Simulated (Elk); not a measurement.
## TePt: equation of state with PBEsol

TePt:

```
Pt Te
1.0
     1.98157    1.14406    6.66103
    -1.98157    1.14406    6.66103
     0.00000   -2.28812    6.66103
Pt Te
2 2
Direct
  0.12967 0.12967 0.12967
  0.87033 0.87033 0.87033
  0.40200 0.40200 0.40200
  0.59800 0.59800 0.59800
```

```yaml
Program: Elk 11.2.3 (patched build)
Task: equation of state
Functional: PBEsol
Potentials_or_basis: APW+lo converged
rgkmax: 10
k_mesh: 8 × 8 × 8
Occupations: fermi-dirac, width 0.05 eV
Spin: no spin polarisation
Muffin-tin_radii: Pt 2.38, Te 2.21 bohr
gmaxvr: 20
lmaxapw: 10
lmaxo: 10
nrmtscf: 1.5
nxlo: 2
lorbcnd: yes
nempty: 8
epspot: 1e-06
epsengy: 1e-05
maxscl: 120
tforce: yes
```

* Equilibrium volume: 22.60 Å³/atom
* Bulk modulus at fixed shape and positions: 132 GPa
* Pressure derivative of the bulk modulus: 5.1

Energy against volume, from the lowest point:
| volume (Å³/atom) | energy (meV/atom) |
| --- | --- |
| 21.292 | 35.40 |
| 21.745 | 14.53 |
| 22.198 | 3.07 |
| 22.651 | 0.00 |
| 23.104 | 4.31 |
| 23.557 | 15.14 |
| 24.010 | 31.73 |

All runs of the series together: 36 min on 4 threads of Intel(R) Xeon(R) 6975P-C (Granite Rapids), on a shared host.

Caveat: the cell was scaled at fixed shape and fractional positions, which overstates the stiffness of a crystal with free parameters, most of all of layers and chains. Spin-orbit coupling is left out, which matters for the levels of Pt, Te.
